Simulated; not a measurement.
Computed with DFT, PBE, PAW with the program's default frozen-core files, scalar-relativistic.

Fixed geometries (conventional cell, sites, source; prototypes and MP cells may be hypothetical) and settings:

CuI: Cmcm, a = 7.47 Å, b = 7.42 Å, c = 4.31 Å, α = 90.00°, β = 90.00°, γ = 90.00°; Cu 4c (0.500 0.080 0.750), I 4c (0.500 0.730 0.750); MP-relaxed cell mp-1007922; 5×5×6 k mesh, smearing 0.02 eV, no spin
ThCu2P2: P-3m1, a = 4.03 Å, b = 4.03 Å, c = 6.47 Å, α = 90.00°, β = 90.00°, γ = 120.00°; Th 1a (0.000 0.000 0.000), Cu 2d (0.333 0.667 0.637), P 2d (0.333 0.667 0.265); COD 8103563, reported; 10×10×6 k mesh, smearing 0.05 eV, no spin
CuPd: Pm-3m, a = 2.99 Å, b = 2.99 Å, c = 2.99 Å, α = 90.00°, β = 90.00°, γ = 90.00°; Cu 1a (0.000 0.000 0.000), Pd 1b (0.500 0.500 0.500); COD 9008813, reported; 14×14×14 k mesh, smearing 0.03 eV, no spin
Cu3Pd: P4/mmm, a = 3.70 Å, b = 3.70 Å, c = 3.66 Å, α = 90.00°, β = 90.00°, γ = 90.00°; Cu 2e (0.000 0.500 0.500), Cu 1c (0.500 0.500 0.000), Pd 1a (0.000 0.000 0.000); COD 1525112, reported; 9×9×9 k mesh, smearing 0.08 eV, no spin
ScCu: Pm-3m, a = 3.26 Å, b = 3.26 Å, c = 3.26 Å, α = 90.00°, β = 90.00°, γ = 90.00°; Sc 1b (0.500 0.500 0.500), Cu 1a (0.000 0.000 0.000); COD 1523972, reported; 11×11×11 k mesh, smearing 0.05 eV, no spin

Semilocal functionals give too small gaps and can close them; gaps under 0.4 eV may also close off the mesh.

No spin–orbit coupling, which matters for the heavy atoms here.

The table gives the Bader charge on Cu.

| compound | charge | gap |
| --- | --- | --- |
| CuI (Cmcm) | +0.29 e | 1.02 eV |
| ThCu2P2 (P-3m1) | +0.21 e | 0.20 eV |
| CuPd (Pm-3m) | +0.24 e | none |
| Cu3Pd (P4/mmm, site e) | ? | none |
| ScCu (Pm-3m) | ? | none |

(1) What belongs in the row "Cu3Pd (P4/mmm, site e)", column "charge"?

(2) Give the missing entry: row "ScCu (Pm-3m)", column "charge".

Results:

(1) +0.12 e.

(2) -1.38 e.

Cost: 5 timed runs behind this (inputs of 2 to 5 atoms) took 11 to 60 s of wall time each (median 35 s), on 1 to 2 threads (processor not recorded). The program was a development build.
